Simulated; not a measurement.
The system is SrNbNO2.

```xyz
5
Lattice="4.0839 0.0000 0.0000 0.0000 4.0839 0.0000 0.0000 0.0000 4.1086" Properties=species:S:1:pos:R:3 pbc="T T T"
Nb    2.0419    2.0419    2.0543
Sr    0.0000    0.0000    0.0000
O     0.0000    2.0419    2.0543
O     2.0419    0.0000    2.0543
N     2.0419    2.0419    0.0000
```

The cell comes from a database or a generator and needn't be the stable form of this composition.

```yaml
Program: an electronic-structure code
Task: single point
Functional: PBE
Potentials_or_basis: built-in PAW
Cutoff: "420 eV (not typed: the program's choice for these potentials)"
k_mesh: 7 × 7 × 7
Occupations: fermi-dirac, width 0.05 eV
Spin: no spin polarisation
```

On this cell: pressure -3.3 GPa; largest force under 0.003 eV/Å; band gap on the k mesh none (metal or under the smearing width).

The same run follows on a disturbed copy (atoms moved at random, drawn with an rms of 0.05 Å):

```
CELL_PARAMETERS angstrom
4.08387 0.00000 0.00000
0.00000 4.08387 0.00000
0.00000 0.00000 4.10859
ATOMIC_POSITIONS crystal
Nb 0.50340 0.50493 0.47647
Sr 0.99464 0.97659 0.99622
O 0.00683 0.49291 0.49635
O 0.50384 0.99957 0.50130
N 0.50171 0.50533 0.98907
```

**Question.** What does the disturbed cell give?

**Answer.** The energy (extrapolated to zero smearing) moves by +2.7 meV/atom; pressure -3.0 GPa; largest force 1.033 eV/Å; band gap on the k mesh 0.08 eV, direct.

Forces on the atoms (eV/Å):
```
Nb  -0.103 -0.341 -0.554
Sr   0.096  0.285 -0.237
O   -0.220  0.151 -0.084
O    0.110 -0.083 -0.152
N    0.117 -0.012  1.027
```

Stress tensor (GPa, compression positive):
```
-3.26  0.19 -0.09
 0.19 -3.33 -0.21
-0.09 -0.21 -2.27
```

Caveats: odd divisions of the mesh miss points on the zone boundary, where band edges often lie, so the gap on the mesh can be too wide (some runs).

A k mesh can miss the band edges.

Of two timed runs behind this (PBE single point; inputs of 5 atoms), the shorter took 1.8 s of wall time and the longer 11 s, on 2 threads of AMD EPYC 7B13 (Zen 3). Launch command: `dft run input.yaml --threads 2 --pin off --max-ram 5120MiB --backend cpu --events-out ev --progress --plain --runs-dir out`. The hosts were shared, so the times are rough. The program was a development build.
